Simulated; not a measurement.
Input and command of a plane-wave DFT calculation:

```yaml
crystal:
  lattice:
    - [5.7677993595, -3.7185080376, 0.0]
    - [5.7677993595, 3.7185080376, 0.0]
    - [-2.0658219275, 0.0, 8.365239955]
  atoms:
    - { symbol: Sr, position: [0.9572995, 0.9572995, 0.2595532] }
    - { symbol: Sr, position: [0.29325954, 0.29325954, 0.2231353] }
    - { symbol: Sr, position: [0.70674046, 0.70674046, 0.7768647] }
    - { symbol: Sr, position: [0.0427005, 0.0427005, 0.7404468] }
    - { symbol: P, position: [0.63913264, 0.16641385, 0.97624696] }
    - { symbol: P, position: [0.90361833, 0.39939258, 0.48667518] }
    - { symbol: P, position: [0.67202308, 0.67202308, 0.16050352] }
    - { symbol: P, position: [0.60060742, 0.09638167, 0.51332482] }
    - { symbol: P, position: [0.5852423, 0.5852423, 0.36621934] }
    - { symbol: P, position: [0.32797692, 0.32797692, 0.83949648] }
    - { symbol: P, position: [0.39939258, 0.90361833, 0.48667518] }
    - { symbol: P, position: [0.4147577, 0.4147577, 0.63378066] }
    - { symbol: P, position: [0.36086736, 0.83358615, 0.02375304] }
    - { symbol: P, position: [0.09638167, 0.60060742, 0.51332482] }
    - { symbol: P, position: [0.16641385, 0.63913264, 0.97624696] }
    - { symbol: P, position: [0.83358615, 0.36086736, 0.02375304] }
basis:
  ecutwfc: 420
kpoints:
  mp_grid: { grid: [6, 6, 4] }
hamiltonian:
  xc: pbe
scf:
  occupations: { method: gaussian, width: 0.02 }
output:
  forces: true
  stress: true
  eigenvalues: true
  write_density: true
  write_potential: true
  elf: true
  volumetric_format: npy
relax:
  adjacent_minimum: "off"
  f_tol: 0.01
  max_steps: 80
  cell: { stress_tol: 0.05 }
```

```bash
dft run input.yaml --threads 1 --pin off --max-ram 2560MiB --backend cpu --events-out ev --progress --plain --runs-dir out
```

Processor: Intel(R) Xeon(R) 6975P-C (Granite Rapids), 1 thread, on a host shared with other jobs.

How long does it run, and how much memory does it take?

About 4.6 min on 1 thread of Intel(R) Xeon(R) 6975P-C (Granite Rapids), with other jobs on the host, peak memory 1.1 GiB. It solves 66 bands at 47 k points (the mesh reduced by the symmetry that the task leaves, which can be less than the crystal's) with about 7069 plane waves (on the last cell), in 31 SCF iterations over 6 ionic steps.
